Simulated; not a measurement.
**BeCl2 with Br replacing Cl: gradients before and after relaxing the atoms**

Start: a cell of BeCl2 (space group P3_221) built from a structure deposited in the COD, with all atoms left at the host's positions.

```yaml
crystal:
  lattice:
    - [11.51593, 0.00000, 0.00000]
    - [-5.75797, 9.97309, 0.00000]
    - [0.00000, 0.00000, 8.40085]
  atoms:
    - { symbol: Be, position: [0.00000, 0.41154, 0.83333] }
    - { symbol: Be, position: [0.58846, 0.58846, 0.50000] }
    - { symbol: Be, position: [0.41154, 0.00000, 0.16667] }
    - { symbol: Be, position: [0.29483, 0.55738, 0.64134] }
    - { symbol: Be, position: [0.44262, 0.73745, 0.30801] }
    - { symbol: Be, position: [0.26255, 0.70517, 0.97467] }
    - { symbol: Be, position: [0.55738, 0.29483, 0.35866] }
    - { symbol: Be, position: [0.70517, 0.26255, 0.02533] }
    - { symbol: Be, position: [0.73745, 0.44262, 0.69199] }
    - { symbol: Cl, position: [0.38173, 0.14264, 0.26902] }
    - { symbol: Cl, position: [0.85736, 0.23909, 0.93569] }
    - { symbol: Cl, position: [0.76091, 0.61827, 0.60235] }
    - { symbol: Br, position: [0.45765, 0.53729, 0.68532] }
    - { symbol: Cl, position: [0.46271, 0.92036, 0.35199] }
    - { symbol: Cl, position: [0.07964, 0.54235, 0.01865] }
    - { symbol: Cl, position: [0.27657, 0.57627, 0.40366] }
    - { symbol: Cl, position: [0.42373, 0.70030, 0.07033] }
    - { symbol: Cl, position: [0.29970, 0.72343, 0.73699] }
    - { symbol: Cl, position: [0.72343, 0.29970, 0.26301] }
    - { symbol: Cl, position: [0.70030, 0.42373, 0.92967] }
    - { symbol: Cl, position: [0.57627, 0.27657, 0.59634] }
    - { symbol: Cl, position: [0.53729, 0.45765, 0.31468] }
    - { symbol: Cl, position: [0.54235, 0.07964, 0.98135] }
    - { symbol: Cl, position: [0.92036, 0.46271, 0.64801] }
    - { symbol: Cl, position: [0.14264, 0.38173, 0.73098] }
    - { symbol: Cl, position: [0.61827, 0.76091, 0.39765] }
    - { symbol: Cl, position: [0.23909, 0.85736, 0.06431] }
```

Atom numbers follow the list; atoms alike are taken as one site, whose name carries the number of the first.

The numbers come from a DFT calculation (PBE, plane waves and PAW, scalar-relativistic, 420 eV cutoff, Γ-centred 2×2×2 k-points, Fermi–Dirac smearing 0.01 eV).

The largest force at the start is 1.8 eV/Å. Relaxing the ions at fixed cell moves them by 0.221 Å at most (atom 13, Br) and 0.079 Å rms. End positions:

```
CELL_PARAMETERS angstrom
11.51593 0.00000 0.00000
-5.75797 9.97309 0.00000
0.00000 0.00000 8.40085
ATOMIC_POSITIONS crystal
Be 0.99815 0.40881 0.83518
Be 0.59725 0.59152 0.49331
Be 0.40985 0.99958 0.16805
Be 0.29294 0.56050 0.64867
Be 0.44350 0.73749 0.30906
Be 0.25702 0.70374 0.97897
Be 0.55622 0.29434 0.35658
Be 0.70291 0.26284 0.02136
Be 0.74077 0.44240 0.68535
Cl 0.37858 0.14051 0.27307
Cl 0.85440 0.23571 0.93601
Cl 0.77198 0.61912 0.58649
Br 0.47053 0.54510 0.70668
Cl 0.46537 0.92141 0.35180
Cl 0.07410 0.54008 0.02146
Cl 0.27851 0.57740 0.40983
Cl 0.41836 0.69706 0.07205
Cl 0.29280 0.72483 0.74101
Cl 0.72268 0.30143 0.25856
Cl 0.70212 0.42630 0.92330
Cl 0.57761 0.27578 0.59340
Cl 0.53462 0.45614 0.31206
Cl 0.53734 0.08093 0.97899
Cl 0.92130 0.45710 0.64438
Cl 0.14328 0.38139 0.73551
Cl 0.62289 0.76204 0.38910
Cl 0.23491 0.85645 0.06976
```

| site | atom | moved (Å) | first shell before | first shell after | V_zz before (10²¹ V/m²) | η before |
| --- | --- | --- | --- | --- | --- | --- |
| Be2 | 2 | 0.105 | 3 Cl at 2.03–2.04 Å, 1 Br at 2.04 Å | 3 Cl at 2.03–2.04 Å, 1 Br at 2.20 Å | -0.14 | 0.69 |
| Be4 | 4 | 0.080 | 3 Cl at 2.03–2.05 Å, 1 Br at 2.03 Å | 3 Cl at 2.03–2.05 Å, 1 Br at 2.19 Å | -0.14 | 0.72 |
| Cl10 | 10 | 0.047 | 2 Be at 2.03–2.05 Å, angle 111° | 2 Be at 2.03–2.05 Å, angle 110° | -11.47 | 0.95 |
| Cl12 | 12 | 0.181 | 2 Be at 2.03–2.05 Å, angle 111° | 2 Be at 2.03–2.06 Å, angle 109° | -11.49 | 0.95 |
| Br | 13 | 0.221 | 2 Be at 2.03–2.04 Å, angle 115° | 2 Be at 2.19–2.20 Å, angle 109° | 22.0 | 0.83 |
| Cl18 | 18 | 0.095 | 2 Be at 2.03–2.05 Å, angle 113° | 2 Be at 2.03–2.05 Å, angle 111° | -11.36 | 0.99 |
| Cl19 | 19 | 0.045 | 2 Be at 2.03–2.05 Å, angle 113° | 2 Be at 2.03–2.05 Å, angle 113° | 11.34 | 0.99 |
| Cl20 | 20 | 0.060 | 2 Be at 2.03–2.05 Å, angle 113° | 2 Be at 2.04–2.06 Å, angle 112° | 11.33 | 0.99 |
| Cl21 | 21 | 0.033 | 2 Be at 2.03–2.05 Å, angle 113° | 2 Be at 2.03–2.05 Å, angle 112° | 11.31 | 0.99 |
| Cl22 | 22 | 0.035 | 2 Be at 2.03–2.04 Å, angle 115° | 2 Be at 2.03–2.04 Å, angle 114° | 11.68 | 0.87 |
| Cl24 | 24 | 0.077 | 2 Be at 2.03–2.04 Å, angle 115° | 2 Be at 2.03–2.04 Å, angle 114° | 11.74 | 0.86 |
| Cl25 | 25 | 0.039 | 2 Be at 2.03–2.05 Å, angle 111° | 2 Be at 2.03–2.05 Å, angle 109° | -11.35 | 0.93 |
| Cl26 | 26 | 0.086 | 2 Be at 2.03–2.05 Å, angle 111° | 2 Be at 2.03–2.05 Å, angle 111° | -11.48 | 0.96 |

Question: How do the gradients change?

Answer: 

| site | atom | V_zz after | η after | change of V_zz |
| --- | --- | --- | --- | --- |
| Be2 | 2 | 0.11 | 0.25 | – |
| Be4 | 4 | 0.082 | 0.49 | – |
| Cl10 | 10 | -11.61 | 0.88 | -0.14 |
| Cl12 | 12 | -11.56 | 0.89 | -0.07 |
| Br | 13 | -24.0 | 0.82 | – |
| Cl18 | 18 | -11.37 | 0.92 | -0.01 |
| Cl19 | 19 | -11.32 | 0.98 | – |
| Cl20 | 20 | -11.49 | 0.99 | – |
| Cl21 | 21 | -11.35 | 0.96 | – |
| Cl22 | 22 | 11.51 | 0.90 | -0.17 |
| Cl24 | 24 | 11.47 | 0.90 | -0.27 |
| Cl25 | 25 | -11.65 | 0.89 | -0.30 |
| Cl26 | 26 | -11.69 | 0.94 | -0.21 |

The largest change of V_zz along a kept axis is on Cl25, from -11.35 to -11.65. The whole tensor moves most on Br, by 4.37 along its most changed direction. In per cent, |V_zz| changes by -2 to +3 on Cl (all sites that start above 0.5, bar those whose gradient vanishes or changes sign or whose main axis turns by over 40°). On Br, Cl19, Cl20, Cl21, Be4, Be2 the largest principal value lies along another axis in the second run, so the two V_zz can't be compared directly. The table leaves out 14 of the 27 sites, with |V_zz| up to 11.95; their tensors move by 0.63 at most along any direction. The statements above cover all sites. The host's own positions weren't relaxed first, so part of the change far from the defect can be the host's relaxation.

The defect repeats with the cell of 27 atoms, so it feels its images: sites between two images don't show the values beside a lone defect, and zeros or small values of η there can come from the images' arrangement. Be and Cl carry a gradient in the pure host already, so the values there aren't the defect's effect alone.
Before: The neighbours have not yet relaxed around the defect (largest force 1.8 eV/Å), so a real crystal will differ.

Of two timed runs behind this (inputs of 27 atoms), the shorter took 51 s of wall time and the longer 3.2 min, on one thread of Intel Xeon Platinum 8488C (Sapphire Rapids). Launch command: `dft run input.yaml --threads 1 --pin off --max-ram 3072MiB --backend cpu --events-out ev --progress --plain --runs-dir out`. The machines were shared, and the program was a development build.
